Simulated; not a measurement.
# Sr2FeCoO6: a trial structure relaxed, part 3 of 3

Aim: relax Sr2FeCoO6 from this start, structure listed in a database for this formula (R-3m, No. 166), and see where it ends.

DFT PBE, scalar-relativistic, plane waves, PAW.

### Step 4. Relaxing cell and atoms

input.yaml reads:

```yaml
crystal:
  lattice:
    - [0.0, 3.8318931963, 3.8318931963]
    - [3.8318931963, 0.0, 3.8318931963]
    - [3.8318931963, 3.8318931963, 0.0]
  atoms:
    - { symbol: Sr, position: [0.25, 0.25, 0.25] }
    - { symbol: Sr, position: [0.75, 0.75, 0.75] }
    - { symbol: Fe, position: [0.0, 0.0, 0.0], spin: 2.82 }
    - { symbol: Co, position: [0.5, 0.5, 0.5], spin: 1.99 }
    - { symbol: O, position: [0.7514528842, 0.2485471158, 0.2485471158], spin: 0.17 }
    - { symbol: O, position: [0.2485471158, 0.7514528842, 0.2485471158], spin: 0.17 }
    - { symbol: O, position: [0.2485471158, 0.2485471158, 0.7514528842], spin: 0.17 }
    - { symbol: O, position: [0.2485471158, 0.7514528842, 0.7514528842], spin: 0.17 }
    - { symbol: O, position: [0.7514528842, 0.2485471158, 0.7514528842], spin: 0.17 }
    - { symbol: O, position: [0.7514528842, 0.7514528842, 0.2485471158], spin: 0.17 }
basis:
  ecutwfc: 420
kpoints:
  mp_grid: { grid: [8, 8, 8] }
hamiltonian:
  xc: pbe
scf:
  occupations: { method: gaussian, width: 0.1 }
output:
  forces: true
  stress: true
  eigenvalues: true
  populations: true
magnetization:
  spin_polarized: true
relax:
  adjacent_minimum: "off"
  f_tol: 0.01
  max_steps: 80
  cell: { stress_tol: 0.05 }
```

Started as:

```
$ dft run input.yaml --threads 1 --pin off --max-ram 2560MiB --backend cpu --events-out ev --progress --plain --runs-dir out
```

Log:

```text
Warning: RAYON_NUM_THREADS=1 ignored (pool sized by the plan → 1); use --threads N
Engine: dft, x86_64-unknown-linux-gnu
Pseudopotentials: kind: paw
Pseudopotential: Sr, paw, valence charge 10, recommended cutoff 420 eV (normal), Sr.paw
Pseudopotential: Fe, paw, valence charge 16, recommended cutoff 420 eV (normal), Fe.paw
Pseudopotential: Co, paw, valence charge 17, recommended cutoff 420 eV (normal), Co.paw
Pseudopotential: O, paw, valence charge 6, recommended cutoff 420 eV (normal), O.paw
Functional definition: PBE
  parameter kappa = 0.804
  parameter beta = 0.06672455060314922
  exchange = pbe_x(kappa = kappa, mu = beta*pi^2/3)
  correlation = pbe_c(beta = beta)
Crystal: 10 atoms, lattice volume = 112.530 Å³
Basis set: ecut = 420 eV, 2229 PW (Γ), exchange–correlation on 80×80×80 points (8 copies of the dense FFT grid, shifted against one another)
Bands: 58, of which v1, the nominal top of the filled ones, is band 45 counted from 1 (44 counted from 0)
Symmetry: 48 space group operations
Space group: Fm-3m (ITA 225), of the structure as read, at distance tolerance 4.8e-5 Å
Magnetic group: BNS 225.116 (UNI 1618), of the structure as read, at distance tolerance 4.8e-5 Å
k-points: 29 of 512
Non-local potential: Sr, projectors of the file, l = 0: 3, l = 1: 2, l = 2: 2
Non-local potential: Fe, projectors of the file, l = 0: 3, l = 1: 2, l = 2: 3, l = 3: 1
Non-local potential: Co, projectors of the file, l = 0: 3, l = 1: 2, l = 2: 3, l = 3: 1
Non-local potential: O, projectors of the file, l = 0: 2, l = 1: 2, l = 2: 1
PAW form: soft (Blöchl's): semilocal exchange-correlation on the pseudo side does not see the compensation charge
PAW one-centre angular grid: Sr, 110 points (default); XC on 64 Gauss nodes
PAW one-centre angular grid: Fe, 590 points (default); XC on 64 Gauss nodes
PAW one-centre angular grid: Co, 590 points (default); XC on 64 Gauss nodes
PAW one-centre angular grid: O, 110 points (default); XC on 64 Gauss nodes
Initial density: superposition of atomic densities (chi_scale 0.1, normalization cell, long waves kept (reshape's long-wave potential 0.00 eV rms))
Starting moments: Σ|m| = 5.83 μB on 8 of 10 sites
Initial wavefunctions: pseudopotential atomic-orbital guess
Functional: x = pbe(κ = 0.804, μ = 0.2195149727645171), c = pbe(β = 0.06672455060314922)
SCF iter   1: F=—  HF=-20096.786720 eV  |F-HF|=—  |Δ(HF+E_count)|=         —  Δρ=5.77e-2 (↑5.77e-2 ↓4.52e-2)  dr2=8.98e0  dr2_m=4.35e-1  M=5.827 μB ∫|m|=5.869 μB  β_m=0.30  ethr=3.10e-3  ⟨swp⟩=7.6  Hψ=14628  notcnv=0  defer=7
Mixer restart at iter 1: flushing history
preconditioner: auto → Kerker (q_TF=auto, 2.624 Å⁻¹)  [metal: Δε(μ)=0.002 eV  Ē_g=12.302 eV  σ=0.100 eV  W_gap=0.01  n_scr=26 (ndim 8)  ℏωp=29.1 eV  f_vac=0.000  D(μ)=5.08/eV (n_scr^D=58)]
spin=Collinear: Kerker preconditioning applied to the charge; magnetization (m = ρ↑ − ρ↓) channel mixes plain (no charge-response kernel on spin).
SCF iter   2: F=—  HF=-20097.553833 eV  |F-HF|=—  |Δ(HF+E_count)|=   7.67e-1  Δρ=3.06e-2 (↑3.06e-2 ↓2.62e-2)  dr2=2.79e0  dr2_m=2.35e-1  M=5.803 μB ∫|m|=5.859 μB  β_m=0.43  ethr=3.10e-3  ⟨swp⟩=2.4  Hψ=5512  notcnv=0  defer=381
SCF iter   3: F=—  HF=-20101.290101 eV  |F-HF|=—  |Δ(HF+E_count)|=    3.74e0  Δρ=1.52e-2 (↑1.52e-2 ↓1.45e-2)  dr2=7.59e-1  dr2_m=6.97e-2  M=5.837 μB ∫|m|=5.924 μB  β_m=0.64  ethr=3.10e-3  ⟨swp⟩=3.0  Hψ=5131  notcnv=0  defer=381
SCF iter   4: F=—  HF=-20103.429870 eV  |F-HF|=—  |Δ(HF+E_count)|=    2.14e0  Δρ=1.48e-2 (↑1.08e-2 ↓1.48e-2)  dr2=5.32e-1  dr2_m=1.29e-2  M=5.892 μB ∫|m|=6.016 μB  β_m=0.60  ethr=8.53e-4  ⟨swp⟩=2.6  Hψ=6179  notcnv=0  defer=379
SCF iter   5: F=—  HF=-20103.380477 eV  |F-HF|=—  |Δ(HF+E_count)|=   4.94e-2  Δρ=3.90e-3 (↑3.56e-3 ↓3.90e-3)  dr2=5.21e-2  dr2_m=3.38e-3  M=5.910 μB ∫|m|=6.048 μB  β_m=0.65  ethr=5.98e-4  ⟨swp⟩=2.1  Hψ=6087  notcnv=0  defer=377
SCF iter   6: F=—  HF=-20103.382628 eV  |F-HF|=—  |Δ(HF+E_count)|=         —  Δρ=3.50e-3 (↑3.50e-3 ↓2.80e-3)  dr2=2.08e-2  dr2_m=1.69e-3  M=5.940 μB ∫|m|=6.081 μB  β_m=0.65  ethr=5.86e-5  ⟨swp⟩=2.0  Hψ=6356  notcnv=0  defer=379
Mixer restart at iter 6: flushing history
SCF iter   7: F=—  HF=-20103.401020 eV  |F-HF|=—  |Δ(HF+E_count)|=   1.84e-2  Δρ=2.11e-3 (↑2.11e-3 ↓1.26e-3)  dr2=6.64e-3  dr2_m=5.94e-4  M=5.931 μB ∫|m|=6.070 μB  β_m=0.64  ethr=2.33e-5  ⟨swp⟩=2.1  Hψ=6265  notcnv=0  defer=375
SCF iter   8: F=—  HF=-20103.402037 eV  |F-HF|=—  |Δ(HF+E_count)|=   1.02e-3  Δρ=1.34e-3 (↑7.77e-4 ↓1.34e-3)  dr2=3.99e-3  dr2_m=1.55e-4  M=5.934 μB ∫|m|=6.071 μB  β_m=0.68  ethr=7.46e-6  ⟨swp⟩=2.0  Hψ=6338  notcnv=0  defer=375
SCF iter   9: F=—  HF=-20103.402890 eV  |F-HF|=—  |Δ(HF+E_count)|=   8.53e-4  Δρ=8.80e-4 (↑4.18e-4 ↓8.80e-4)  dr2=1.30e-3  dr2_m=9.04e-5  M=5.930 μB ∫|m|=6.066 μB  β_m=0.79  ethr=4.48e-6  ⟨swp⟩=2.4  Hψ=5690  notcnv=0  defer=375
SCF iter  10: F=—  HF=-20103.402923 eV  |F-HF|=—  |Δ(HF+E_count)|=   3.25e-5  Δρ=8.34e-4 (↑6.69e-4 ↓8.34e-4)  dr2=1.34e-3  dr2_m=1.84e-5  M=5.929 μB ∫|m|=6.066 μB  β_m=0.61  ethr=1.46e-6  ⟨swp⟩=2.0  Hψ=6083  notcnv=0  defer=375
SCF iter  11: F=—  HF=-20103.402866 eV  |F-HF|=—  |Δ(HF+E_count)|=   5.62e-5  Δρ=4.57e-4 (↑3.23e-4 ↓4.57e-4)  dr2=3.89e-4  dr2_m=8.44e-6  M=5.930 μB ∫|m|=6.066 μB  β_m=0.81  ethr=1.46e-6  ⟨swp⟩=2.0  Hψ=3952  notcnv=0  defer=375
SCF iter  12: F=—  HF=-20103.402860 eV  |F-HF|=—  |Δ(HF+E_count)|=   6.37e-6  Δρ=1.19e-4 (↑8.30e-5 ↓1.19e-4)  dr2=3.19e-5  dr2_m=4.50e-7  M=5.930 μB ∫|m|=6.067 μB  β_m=0.72  ethr=4.37e-7  ⟨swp⟩=2.0  Hψ=5929  notcnv=0  defer=375
SCF iter  13: F=—  HF=-20103.402907 eV  |F-HF|=—  |Δ(HF+E_count)|=   4.73e-5  Δρ=3.22e-5 (↑1.13e-5 ↓3.22e-5)  dr2=1.41e-6  dr2_m=2.78e-7  M=5.930 μB ∫|m|=6.066 μB  β_m=0.86  ethr=3.58e-8  ⟨swp⟩=2.1  Hψ=5057  notcnv=0  defer=375
SCF iter  14: F=—  HF=-20103.402908 eV  |F-HF|=—  |Δ(HF+E_count)|=   1.01e-7  Δρ=1.96e-5 (↑8.25e-6 ↓1.96e-5)  dr2=6.14e-7  dr2_m=3.94e-8  M=5.930 μB ∫|m|=6.066 μB  β_m=0.93  ethr=1.58e-9  ⟨swp⟩=2.0  Hψ=5309  notcnv=0  defer=375
SCF iter  15: F=—  HF=-20103.402908 eV  |F-HF|=—  |Δ(HF+E_count)|=   2.13e-8  Δρ=3.66e-6 (↑2.32e-6 ↓3.66e-6)  dr2=2.91e-8  dr2_m=6.96e-10  M=5.930 μB ∫|m|=6.066 μB  β_m=0.97  ethr=6.90e-10  ⟨swp⟩=2.0  Hψ=5807  notcnv=0  defer=375
SCF iter  16: F=-20103.402907 eV  HF=-20103.402908 eV  |F-HF|=6.86e-8  |Δ(HF+E_count)|=   5.30e-9  Δρ=5.51e-6 (↑2.68e-6 ↓5.51e-6)  dr2=7.28e-8  dr2_m=2.60e-9  M=5.930 μB ∫|m|=6.067 μB  ethr=3.27e-11  ⟨swp⟩=10.2  Hψ=15154  notcnv=0
SCF 1 converged in 16 iterations: F = -20103.402907 eV  dr2 = 7.28e-8
relax step   1: F+E_penalty+E_count = -20103.40290745 eV  Δ(F+E_penalty+E_count) = +0.000e0 eV  max|allowed force component| = 4.636e-2 eV/Å  Δτ_max = 0.0000 Å  P = +0.236 GPa  Ω = 112.530 Å³  (16 SCF iters, dr2 threshold 1.00e-7 eV, accepted)
[... 18 lines left out ...]
relax step   2: F+E_penalty+E_count = -20103.40270828 eV  Δ(F+E_penalty+E_count) = +1.992e-4 eV  max|allowed force component| = 3.290e-2 eV/Å  Δτ_max = 0.0008 Å  P = +0.073 GPa  Ω = 112.647 Å³  energy of the carried Pulay correction = -5.034e-4 eV  (10 SCF iters, dr2 threshold 1.39e-7 eV, accepted)
[... 15 lines left out ...]
relax step   3: F+E_penalty+E_count = -20103.40251482 eV  Δ(F+E_penalty+E_count) = +1.935e-4 eV  max|allowed force component| = 6.497e-3 eV/Å  Δτ_max = 0.0015 Å  P = -0.041 GPa  Ω = 112.735 Å³  energy of the carried Pulay correction = -8.843e-4 eV  (10 SCF iters, dr2 threshold 6.77e-8 eV, accepted)
[... 15 lines left out ...]
relax step   4: F+E_penalty+E_count = -20103.40372051 eV  Δ(F+E_penalty+E_count) = -1.206e-3 eV  max|allowed force component| = 6.450e-3 eV/Å  Δτ_max = 0.0000 Å  P = -0.028 GPa  Ω = 112.735 Å³  stress off target by 2.80e-2 GPa  SCF on the basis re-selected at this cell (its energy is not comparable with the rows above)  (9 SCF iters)
basis re-selected at this cell: Δ(F+E_penalty+E_count) = -1.206e-3 eV, ΔP = +0.013 GPa vs the last step (what re-selecting the basis moved, of the pressure what is left beyond the Pulay correction that the steps carried, after the strain that the cell walked since its last selection, with what the two solves' SCF thresholds leave and, on support functions, any second-order correction that the steps lacked; it is no measure of the basis error at this ecutwfc). This SCF's stress stands 2.80e-2 GPa from its target on what of the cell is left free (relax.cell.stress_tol is 5.00e-2 GPa) and its largest allowed force component is 6.45e-3 eV/Å (relax.f_tol is 1.00e-2 eV/Å): within both
SCF converged after 9 iterations
Magnetization: 5.9354 μB (47.4677 up, 41.5323 down)
Absolute magnetization: 6.0796 μB (∫|ρ↑−ρ↓|, with the PAW one-centre terms)
Spin contamination: 0.0934 ħ² per cell (⟨S²⟩ above its minimum at these occupations)
Per-site moments (μB) at R_I (Å): [(0.009152686219569857, 1.1183844782579306), (0.009152686219569684, 1.1183844782579306), (2.559453455778674, 0.7852534845138963), (1.909199320782368, 0.7963615091904565), (0.15808990207899506, 0.7852534845138963), (0.15808990207899476, 0.7852534845138963), (0.15808990207899495, 0.7852534845138963), (0.15808990207899487, 0.7852534845138969), (0.158089902078995, 0.7852534845138969), (0.15808990207899465, 0.7852534845138969)]
Free energy (F): -20103.403721 eV
Harris-Foulkes:  -20103.403721 eV  (|F-HF|=2.91e-11)
Internal energy: -20103.381611 eV  (E = F + TS)
E sigma→0 (E₀):  -20103.392666 eV
Entropy (-TS):   -0.022109 eV (-2.211 meV/atom)
Fermi energy:    10.688155 eV
--- Per-component energies (eV) ---
  E_band       = -757.514516
  E_kinetic    = 2331.426485
  E_local      = -9722.151775  (includes V_loc(G=0)·N_el)
  E_nonlocal   = 1357.175084
  E_hartree    = 3789.582897
  E_xc         = -1066.693737
  E_vxc        = -1246.745378  (∫ρ·V_xc dr)
  E_paw        = -9204.947448  (= ΣΔE_a)
  E_vpaw       = -1056.400599  (= ΣTr[D̂ρ^β])
  E_aug_tail   = 0.016019  (compensation charges beyond the density's cutoff)
  E_ewald      = -7587.789137
  E_smearing   = -0.022109  (= −TS)
  E_closure    = -0.000000  (closes the sum)
  Σ components = -20103.403721   (vs F -20103.403721, Δ=0.00e0)
--- Forces (eV/Å), atoms counted from 1 ---
  atom   1  Sr    -0.00000000     0.00000000     0.00000000
  atom   2  Sr     0.00000000    -0.00000000    -0.00000000
  atom   3  Fe    -0.00000000     0.00000000     0.00000000
  atom   4  Co     0.00000000    -0.00000000     0.00000000
  atom   5  O     -0.00645009    -0.00000000     0.00000000
  atom   6  O      0.00000000    -0.00645009     0.00000000
  atom   7  O     -0.00000000    -0.00000000    -0.00645009
  atom   8  O      0.00645009    -0.00000000    -0.00000000
  atom   9  O     -0.00000000     0.00645009    -0.00000000
  atom  10  O      0.00000000    -0.00000000     0.00645009
  max |Σ_I F_I| component: 1.01e-17 eV/Å
--- Stress (GPa, compression-positive) ---
       -0.028031       0.000000      -0.000000
        0.000000      -0.028031       0.000000
       -0.000000       0.000000      -0.028031
  P = ⅓ Tr σ = -0.0280 GPa (-0.280 kbar)
--- Band table (eV; the first three rows and the last of 58) ---
  k-point 0 ↑: bands = ["-86.7572", "-79.4512", "-49.9601", "-49.9601", "-49.9601", "-45.4287", "-45.4287", "-45.4287", "-22.0949", "-22.0127", "-7.9738", "-6.6305", "-6.6305", "-6.6305", "-6.4508", "-6.4508", "-4.4216", "-4.4216", "-4.4216", "-4.1078", "-4.1078", "-4.1078", "3.7169", "4.4655", "4.4655", "5.4579", "5.4579", "5.4579", "6.2262", "6.2262", "6.2262", "7.2992", "7.2992", "7.2992", "8.5184", "8.5184", "8.8463", "8.8463", "8.8463", "9.6005", "9.6005", "9.6005", "9.7213", "9.7213", "9.7213", "10.0166", "10.0166", "10.0166", "13.3934", "13.3934", "15.9718", "15.9718", "16.9556", "17.5848", "17.5848", "17.5848", "18.6480", "18.6480"]
[... 3 lines left out ...]
--- Relaxed structure (3 steps of the walk, 3 accepted, 1 SCFs on fresh bases) ---
  F+E_penalty+E_count = -20103.40372051 eV   max|allowed force component| = 6.450e-3 eV/Å   (the final SCF, on the basis selected at the relaxed cell)
  cell:  # Å, volume = 112.7354 Å³
    - [1.9744566627470413e-34, 3.834218166556008, 3.834218166556008]
    - [3.834218166556008, 2.0978602041687313e-34, 3.834218166556008]
    - [3.834218166556008, 3.834218166556008, -1.9784374221477407e-34]
  atoms:
    - { symbol: Sr, position: [0.25, 0.25, 0.25] }
    - { symbol: Sr, position: [0.75, 0.75, 0.75] }
    - { symbol: Fe, position: [-1.3485633599631938e-35, 7.203066974840323e-36, 2.8294164710341886e-21] }
    - { symbol: Co, position: [0.5, 0.5, 0.5] }
    - { symbol: O, position: [0.7517558041496786, 0.24824419585032131, 0.24824419585032126] }
    - { symbol: O, position: [0.24824419585032131, 0.7517558041496786, 0.24824419585032126] }
    - { symbol: O, position: [0.24824419585032131, 0.24824419585032131, 0.7517558041496786] }
    - { symbol: O, position: [0.24824419585032131, 0.7517558041496786, 0.7517558041496786] }
    - { symbol: O, position: [0.7517558041496786, 0.24824419585032131, 0.7517558041496786] }
    - { symbol: O, position: [0.7517558041496786, 0.7517558041496786, 0.24824419585032131] }
--- Löwdin populations: 10 sites ---
  site symbol       q [e]    m [muB]
     0     Sr      8.2895     0.0102
     1     Sr      8.2895     0.0102
     2     Fe     14.7362     2.6060
     3     Co     15.7164     1.8888
     4      O      6.8785     0.2314
     5      O      6.8785     0.2314
     6      O      6.8785     0.2314
     7      O      6.8785     0.2314
     8      O      6.8785     0.2314
     9      O      6.8785     0.2314
  spilling = 0.007838 (of n_electrons = 89.000000)
```

Wall time 67 s (1 thread of Intel Xeon 6975P-C (Granite Rapids), shared host); peak memory 0.7 GiB.

Relaxation path:

```
step  E - E(step 1) (eV/cell)  largest force component (eV/Å)  pressure (GPa)  volume (Å³)
   1                   0.0000                          0.0464            0.24       112.53
   2                   0.0002                          0.0329            0.07       112.65
   3                   0.0004                          0.0065           -0.04       112.74
   4                  -0.0008                          0.0065           -0.03       112.74
```

Step 1 is the start. Step 4 repeats the geometry before it on a plane-wave basis chosen anew for that cell, so its energy need not be comparable with the rows above.

Lengths and angles in the start's conventional setting:

|  | before | after | change |
| --- | --- | --- | --- |
| a (Å) | 7.664 | 7.668 | +0.1 % |
| b (Å) | 7.664 | 7.668 | +0.1 % |
| c (Å) | 7.664 | 7.668 | +0.1 % |
| volume (Å³/atom) | 11.25 | 11.27 | +0.2 % |
| shortest distance (Å) | 1.905 | 1.904 | -0.1 % |
| space group (0.01 Å) | Fm-3m | Fm-3m | same |

Forces and stress were held to the start's 48 operations: a distortion of lower symmetry was not tested.

Per atom:

```
atom  moment in the atom's sphere (μB)  Löwdin electrons
 Sr1                              0.01              8.29
 Sr2                              0.01              8.29
 Fe3                              2.56             14.74
 Co4                              1.91             15.72
  O5                              0.16              6.88
  O6                              0.16              6.88
  O7                              0.16              6.88
  O8                              0.16              6.88
  O9                              0.16              6.88
 O10                              0.16              6.88
```

The Löwdin counts miss 0.70 of the 89 electrons, which the atomic orbitals do not span, so they are no charges.

### Step 5. Results

This closing draws on all 3 parts. Changes of volume or cell count from the first structure of part 1.

Formation energies count from the elements, computed with the same settings in runs not shown here.

| quantity | value |
| --- | --- |
| cell (conventional) | a = 7.668 Å, b = 7.668 Å, c = 7.668 Å, α = 90.00°, β = 90.00°, γ = 90.00° |
| space group | Fm-3m (No. 225) |
| volume | 11.27 Å³/atom |
| gap on the mesh | none (metal) |
| formation energy from the elements | -1.850 eV/atom |
| largest moment | 2.56 μB |

**Reading.** The structure ended in another space group than at the start: R-3m to Fm-3m. With -1.85 eV/atom it lies under the elements, which doesn't yet make it stable against other compounds of them.
